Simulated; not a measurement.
# LiPb under pressure: fit and missing row

LiPb, Pm-3m, a = 3.545 Å. The structure is a COD entry; whether it is the stable form wasn't checked. The program: r2SCAN, PAW, 500 eV, Γ-centred 12×12×12 mesh on 2 atoms, Gaussian smearing 0.10 eV; no spin polarisation. Cell and atoms are relaxed at each pressure, and no other structure is tried, so the rows at high pressure may lie past a change of phase.

```
V (Å³/atom) P (GPa)
          ?    60.00
     15.313    29.98
     17.351    14.97
     18.976     7.99
     20.719     3.00
     22.275    -0.01
     24.759    -2.98
```

Take V0 = 22.275 Å³/atom, count pressures from its P0 = -0.01 GPa, fit the third-order Birch–Murnaghan form to the other rows, and predict the missing volume.

With the Eulerian strain f = ½[(V0/V)^(2/3) − 1] and y = (P − P0)/[3f(1 + 2f)^(5/2)], the form is the line y = B0 + 1.5 B0 (B0′ − 4) f. Rows (f, y): 0.14191, 37.7; 0.09061, 36.3; 0.05639, 36.2; 0.02473, 36.0; -0.03403, 34.7. Means f = 0.05592, y = 36.180; Σ(Δf)² = 0.01766, ΣΔfΔy = 0.2736; the slope is their ratio. y = 35.31 + 15.49 f GPa, so B0 = 35.3 GPa and B0′ = 4 + 2 × (15.49)/(3 × 35.31) = 4.29. P = 60.00 GPa is met at f = 0.21320 (y = 38.61), so V = V0 (1 + 2f)^(−3/2) = 13.076 Å³/atom. The run gave 13.121 Å³/atom, so the fit is 0.045 Å³/atom too low, 0.39 % of the span of the series, against an rms of 0.016 Å³/atom on the fitted rows. The row lies outside the fitted range. A fourth-order term fitted to the same rows gives P = 59.43 GPa at this row's volume (the line 59.15, the run 60.00), which recovers part of the miss.

The mesh isn't the same in all rows (12×12×12, 14×14×14). Spin–orbit coupling is left out, which can shift energies with elements as heavy as these.

Timing: 7 of the runs behind this (inputs of 2 atoms) took 24 to 38 s of wall time each (median 29 s), on one thread of Arm Neoverse V2. Among them: r2SCAN cell relaxation, 29 s. Launch command: `dft run input.yaml --threads 1 --pin off --max-ram 2560MiB --backend cpu --events-out ev --progress --plain --runs-dir out`. The hosts were shared, and the program was a development build.
